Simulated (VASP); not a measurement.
SiO2: dielectric tensor with LDA

SiO2:

```
Si O
1.0
     4.91656    0.00000    0.00000
    -2.45828    4.25786    0.00000
     0.00000    0.00000    5.43163
Si O
3 6
Cartesian
  2.3049 0.0000 3.6211
  1.3058 2.2618 0.0000
  -1.1524 1.9961 1.8105
  3.2409 0.6154 2.4561
  2.7632 2.4989 0.6455
  1.3708 1.1435 4.2666
  0.3049 1.7589 1.1650
  0.7826 3.6424 4.7861
  -1.0875 3.1144 2.9756
```

The cell comes from a database or a generator and needn't be the stable form of this composition.

```yaml
Program: VASP 6.6.1
Task: dielectric tensor
Functional: LDA
Potentials_or_basis: VASP PAW LDA potentials, release 64 (Si, O)
Cutoff: 520 eV
k_mesh: 6 × 6 × 6
Occupations: gaussian, width 0.02 eV
Spin: no spin polarisation
Ladder: free
Further_INCAR_settings: ALGO = Fast; EDIFF = 1e-08
```

| Property | Result |
| --- | --- |
| Band gap on the k mesh | 5.71 eV, indirect (least direct gap 6.03 eV) |
| Electronic dielectric tensor (diagonal) | 2.48, 2.48, 2.51 |
| Born charges (mean of the diagonal) | Si +3.36; O -1.68 e |

Levels at points of the mesh, in eV from the valence-band top:
```csv
k point,band 22,band 23,band 24,band 25,band 26,band 27
"(0.00, 0.00, 0.00)",-0.68,-0.32,-0.32,5.71,8.97,8.97
"(0.50, 0.00, 0.00)",-0.78,-0.27,-0.03,7.97,8.70,9.38
"(0.00, 0.00, 0.50)",-0.21,-0.21,-0.09,7.65,7.65,8.66
"(0.50, 0.00, 0.50)",-0.84,-0.60,-0.18,8.67,9.11,9.30
```

Electronic dielectric tensor:
```
2.48 0.00 0.00
0.00 2.48 0.00
0.00 0.00 2.51
```

Born effective charge tensors (e):
atom 1, Si
```
 2.99  0.00  0.00
 0.00  3.64 -0.29
 0.00  0.25  3.44
```
atom 2, Si
```
 3.48 -0.28 -0.25
-0.28  3.15  0.14
 0.22 -0.13  3.44
```
atom 3, Si
```
 3.48  0.28  0.25
 0.28  3.15  0.14
-0.22 -0.13  3.44
```
atom 4, O
```
-1.41 -0.51  0.44
-0.56 -1.90  0.64
 0.50  0.60 -1.72
```
atom 5, O
```
-2.24  0.08 -0.77
 0.03 -1.07  0.06
-0.77  0.14 -1.72
```
atom 6, O
```
-1.31  0.51  0.33
 0.45 -2.00 -0.70
 0.27 -0.74 -1.72
```
atom 7, O
```
-2.24 -0.08  0.77
-0.03 -1.07  0.06
 0.77  0.14 -1.72
```
atom 8, O
```
-1.41  0.51 -0.44
 0.56 -1.90  0.64
-0.50  0.60 -1.72
```
atom 9, O
```
-1.31 -0.51 -0.33
-0.45 -2.00 -0.70
-0.27 -0.74 -1.72
```

Run time: 6.6 min on 4 MPI ranks on Intel(R) Xeon(R) Platinum 8259CL CPU @ 2.50GHz (Skylake/Cascade Lake) (shared host), peak memory 0.79 GiB a rank.

A k mesh can miss the band edges. As with any semilocal functional, this LDA gap is likely too small.
